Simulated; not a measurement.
Runs of the program on ZrSeS. It takes space group P3m1 (No. 156, trigonal). Conventional cell: a = 3.750 Å, b = 3.750 Å, c = 6.235 Å, α = 90.00°, β = 90.00°, γ = 120.00°. Zr (site symmetry 3m) is surrounded by 3 S at 2.57 Å and 3 Se at 2.70 Å. Around Se (site symmetry 3m) lie 3 Zr at 2.70 Å. Around S (site symmetry 3m) lie 3 Zr at 2.57 Å. The cell comes from a database or a generator and needn't be the stable form of this composition.

```tsv
task	potentials or basis	k mesh	cutoff (eV)	smearing	basis error allowed	gap on the mesh (eV)	pressure (GPa)	largest force (eV/Å)
dielectric tensor	all-electron PAW datasets made for the crystal	8 × 8 × 5	360	fixed	-	0.65	-	-
elastic constants	all-electron LAPW, scalar-relativistic	6 × 6 × 4	229	fermi-dirac 0.05 eV	0.002 eV/atom	0.61	-2.4	0.18
phonons	all-electron LAPW, scalar-relativistic	8 × 8 × 5	229	fermi-dirac 0.05 eV	0.002 eV/atom	0.65	-	0.18
single point	all-electron LAPW, scalar-relativistic	5 × 5 × 3	213	fermi-dirac 0.03 eV	0.002 eV/atom	0.68	(a)	0.18
```

Alike in all rows: level PBEsol; no spin polarisation; cell as given.

Q: Estimate the missing entries.

A: (a) -2.3.

Caveats: this functional lacks dispersion, which binds the layers, so the pressure and a relaxed spacing across them are unreliable; an odd mesh through Γ misses points on the zone boundary, where band edges often lie (some runs); the gap is small at this level, which inflates the dielectric constant (some runs).

A k mesh can miss the band edges, and the runs leave out spin-orbit coupling on Se, Zr.

The runs don't all hold the same shells in valence.

Run times: 4 timed runs behind this needed 2.4 to 78 s of wall time each, on 2 threads of AMD EPYC 9R45 (Zen 5). Of these: PBEsol single point (3 atoms), 2.4 s; PBEsol elastic-constant run (3 atoms), 48 s; PBEsol phonon run, 78 s. Launch command: `dft run input.yaml --threads 2 --pin off --max-ram 8192MiB --backend cpu --events-out ev --progress --plain --runs-dir out`. The times give a sense of scale, and aren't a controlled comparison. The hosts were shared, so the times are rough. The program was a development build.
